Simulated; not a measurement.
## Generalised stacking fault in WN$_{2}$

The calculation used an electronic-structure code, DFT PBE, scalar-relativistic, plane waves, PAW. Cutoff 420 eV, Γ-centred 10×10×2 k-points, Gaussian smearing of 0.05 eV. Spin–orbit coupling is left out, which matters for the heavy elements here. No spin polarisation. Energies are free energies at this smearing, counted from the undisturbed cell; pressure is positive in compression.

Reference structure (relaxed at this level; it needn't be the usual structure):

```
W N
1.0
    -2.93100    0.00000    0.00000
     1.46550   -2.53832    0.00000
     0.00000    0.00000   15.57216
W N
4 8
Direct
  0.66667 0.33333 0.87500
  0.66667 0.33333 0.37500
  0.33333 0.66667 0.62500
  0.33333 0.66667 0.12500
  0.00000 0.00000 0.95483
  0.00000 0.00000 0.45483
  0.00000 0.00000 0.54517
  0.00000 0.00000 0.04517
  0.00000 0.00000 0.70483
  0.00000 0.00000 0.20483
  0.00000 0.00000 0.79517
  0.00000 0.00000 0.29517
```

The cut lies on the cell's a–b face, a (0 0 1) plane (indices in the standard cell, whose axes needn't be the Cartesian ones shown) of area 7.44 Å², between layers 1.41 Å apart. Vector c is tilted by f times 1·a + 0·b (length 2.931 Å) with the atoms' Cartesian places fixed: one unrelaxed fault a cell.

```
     f  γ (mJ/m²) shear traction, the slope of γ along the slip (GPa) gap on the mesh (eV)
0.0000          0                                                  0.0                  1.53
0.1000        404                                                 28.2                  1.45
0.2000       1679                                                 58.4                  1.25
0.3000       3726                                                 78.0                  0.61
0.4000       5749                                                 46.5                  0.00
```

By symmetry 0.6000 repeats 0.4000, 0.8000 repeats 0.2000 in energy, with the opposite slope along the path. Where the gap reads zero the k-mesh, chosen for the insulator, is on the coarse side.

Cost: 5 runs of about 4.1 core-minutes in all, on AMD EPYC 7R43 (Zen 3) (shared hosts).